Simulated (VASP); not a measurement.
Wanted: the native input for a VASP 6.6.1 run.

* Task: single point
* Functional: r2SCAN
* Potentials or basis: VASP PAW PBE potentials, release 64 (Ta_pv, O)
* Cutoff: 520 eV
* k mesh: 8 × 8 × 12
* Occupations: gaussian, width 0.1 eV
* Spin: no spin polarisation
* Further INCAR settings: ALGO = Normal; EDIFF = 1e-07

The structure of TaO2 lies in POSCAR:

```
TaO2
1.0
    4.9523300000      0.0000000000      0.0000000000
    0.0000000000      4.9523300000      0.0000000000
    0.0000000000      0.0000000000      2.8550200000
Ta O
2 4
Direct
    0.0000000000      0.0000000000      0.5000000000
    0.5000000000      0.5000000000      0.0000000000
    0.7132900000      0.2867100000      0.5000000000
    0.2867100000      0.7132900000      0.5000000000
    0.2132900000      0.2132900000      0.0000000000
    0.7867100000      0.7867100000      0.0000000000
```

The cell comes from a database or a generator and needn't be the stable form of this composition.

The input as run:

INCAR

```
SYSTEM = TaO2
ALGO     = Normal         ! electronic algorithm
EDIFF    = 1E-7           ! SCF threshold, eV
ENCUT    = 520            ! plane-wave cutoff, eV
ISIF     = 2              ! what is computed and relaxed
ISMEAR   = 0              ! smearing method
LASPH    = .TRUE.         ! aspherical terms in the spheres
LCHARG   = .FALSE.        ! write CHGCAR
LMIXTAU  = .TRUE.       
LREAL    = .FALSE.        ! projectors in reciprocal space
LWAVE    = .FALSE.        ! write WAVECAR
METAGGA  = R2SCAN         ! meta-GGA
NELM     = 80             ! most SCF steps
PREC     = Accurate       ! precision mode
SIGMA    = 0.1            ! smearing width, eV
```

KPOINTS

```
k-points
0
G
  8 8 12
  0 0 0
```

Potentials or basis: VASP PAW PBE potentials, release 64 (Ta_pv, O).

Command:

```bash
$ cat potpaw_PBE.64/Ta_pv/POTCAR potpaw_PBE.64/O/POTCAR > POTCAR
$ mpirun -np 1 vasp_std > vasp.out
```

It gave:

The pressure is 2.6 GPa and the largest force is 0.297 eV/Å. The band gap on the k mesh is none (metal or under the smearing width).

Caveat: the PAW data sets were made with another functional, which shifts forces and pressure a little.

It took 6.2 min on 1 thread of Intel(R) Xeon(R) 6975P-C (Granite Rapids) (shared host), peak memory 0.31 GiB.
